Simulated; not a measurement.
**Two states of NaNiO2**

```
O Ni Na
1.0
     5.31754    0.00000    0.00000
     4.61185   -1.42666   -5.22376
     4.61185    1.42666   -5.22376
O Ni Na
4 2 2
Cartesian
  1.8787 0.0000 -1.0709
  9.1493 0.0000 -6.2946
  5.3920 0.0000 -4.1529
  12.6626 0.0000 -9.3766
  0.0000 0.0000 0.0000
  7.2706 0.0000 -5.2238
  3.6353 0.0000 -2.6119
  10.9059 0.0000 -7.8356
```

Method: r2SCAN; PAW, plane waves to 500 eV, 5×6×6 Γ-centred mesh, fermi-dirac occupations (width 0.0788 eV), atoms fixed.

State A: Ni5 up, Ni6 up (collinear spin). State B: Ni5 up, Ni6 down (collinear spin).

Task: Which state is lower, and how do they differ?

Result: They are level within 1 meV an atom.

```json
{"state": "A", "free energy (meV/atom)": "0.0", "largest moment in a small sphere (μB)": "0.88", "net moment (μB/cell)": "2.00", "gap on mesh (eV)": "0.05 (under the smearing)", "pressure (GPa)": "-5.4", "largest force (eV/Å)": "1.07"}
{"state": "B", "free energy (meV/atom)": "0.7", "largest moment in a small sphere (μB)": "0.90", "net moment (μB/cell)": "0.00", "gap on mesh (eV)": "0.38", "pressure (GPa)": "-5.3", "largest force (eV/Å)": "1.05"}
```

Origin: a database entry at a rescaled volume. Caveats: semilocal functionals often miss the gap of such magnets; the k mesh is coarse if the cell is a metal; an odd or shifted mesh can miss the band edges, so this level's true gap may be smaller; gaps of Fe, Co and Ni magnets come out low on these datasets.

Timing: of two timed runs behind this (inputs of 8 atoms), the shorter took 3 min of wall time and the longer 3.4 min, on one thread (processor not recorded). The program was a development build.
